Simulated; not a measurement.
**A vibration from a frozen displacement in MoSe2**

Theory: DFT PBE+D3(BJ), scalar-relativistic, plane waves, PAW. Cutoff 420 eV, Γ-centred 12×12×2 k-points, Gaussian smearing of 0.05 eV. No spin polarisation. Energies are free energies at this smearing, counted from the undisturbed cell; pressure is positive in compression.

The undisturbed cell (relaxed at this level):

```xyz
6
Lattice="3.2762 0.0000 0.0000 -1.6381 2.8373 0.0000 0.0000 0.0000 12.7318" Properties=species:S:1:pos:R:3 pbc="T T T"
Mo    0.0000    1.8915    3.1829
Mo    1.6381    0.9458    9.5488
Se    0.0000    1.8915    7.8743
Se    1.6381    0.9458    1.5084
Se    0.0000    1.8915   11.2234
Se    1.6381    0.9458    4.8575
```

Atom 3 (Se) is moved by x along the Cartesian unit vector (-0.500, -0.866, 0.000); the cell and all other atoms stay fixed. The cell's volume is 118.35 Å³; the moved atoms weigh 78.971 u together and the others 428.813 u. Some rows repeat others by symmetry and weren't run.

```csv
x (Å),ΔE (meV/cell),total force on the moved atoms along the move (eV/Å),pressure (GPa)
-0.1000,42.08,0.8406,0.1490
-0.0900,34.09,0.7569,0.1253
-0.0800,26.94,0.6730,0.1040
-0.0700,20.63,0.5891,0.0852
-0.0600,15.16,0.5051,0.0689
-0.0500,10.53,0.4211,0.0552
-0.0400,6.74,0.3369,0.0439
-0.0300,3.79,0.2527,0.0351
-0.0200,1.69,0.1685,0.0289
0.0000,0.00,0.0000,0.0238
0.0200,1.69,-0.1685,0.0289
0.0300,3.79,-0.2527,0.0351
0.0400,6.74,-0.3369,0.0439
0.0500,10.53,-0.4211,0.0552
0.0600,15.16,-0.5051,0.0689
0.0700,20.63,-0.5891,0.0852
0.0800,26.94,-0.6730,0.1040
0.0900,34.09,-0.7569,0.1253
0.1000,42.08,-0.8406,0.1490
```

Q: What frequency belongs to this motion?

A: The force constant is k = −dF/dx = 8.425 eV/Å², from the parabola through x = -0.0200, 0 and 0.0200. In every cell the moved atoms swing against the rest, so the mass is μ = m₁m₂/(m₁ + m₂) = 66.689 u, and ν̃ = 521.5 cm⁻¹ × √(|k|/μ) = 185 cm⁻¹. The pattern needn't be a normal mode: ν̃² is then a weighted mean of the squared nonzero frequencies at the zone centre of this cell, taken without macroscopic field, so it lies between the lowest and the highest of them.

Q: How far does the harmonic law reach?

A: At x = -0.100 Å, kx²/2 = 42.13 meV against the computed 42.08 meV (-0.1 %): the well is still close to harmonic there.

Q: The pressure changes with x². What does that say about the frequency under compression?

A: With E = k(V)x²/2, k ∝ V^(−2γ) and x scaling with the cell as V^(1/3), P − P0 = −∂E/∂V = (2γ − 2/3) ΔE/V. At x = 0.0300 Å, V(P − P0) = 118.35 × 0.01128 / 160.2 eV = 8.33 meV and ΔE = 3.79 meV, so γ = 1/3 + V(P − P0)/(2ΔE) = 1.43. This is the Grüneisen parameter of the motion under uniform scaling of the cell: shrinking the cell evenly by 1 % in volume raises the frequency by about 1.43 %.

Cost: 10 runs of about 3.5 core-minutes in all, on AMD EPYC 9R45 (Zen 5) (shared hosts).

The 185 cm⁻¹ reflects the stiffness of the covalent Mo–Se framework against sideways motion of one selenium, not a single spectral line. The displacement mixes motion of the two selenium sheets of a layer against each other, the stiffer motion of molybdenum against selenium, and a rigid-layer shear held only by weak interlayer forces. The value should therefore not be assigned to a Raman or infrared band.

The equal energies at ±x follow from symmetry: the atom moves perpendicular to a mirror plane, which forbids a cubic term. The nearly harmonic well thus says little about displacements within that plane, where such a term is allowed. Nor does it conflict with the clear rise in pressure, which measures how the curvature changes with strain, a separate anharmonic coupling.

The positive Grüneisen parameter probably reflects mainly the stiffening of the Mo–Se bonds as they shorten. Under hydrostatic pressure the soft interlayer gap would take up much of the volume change, so 1.43 can't be carried over directly to such an experiment.
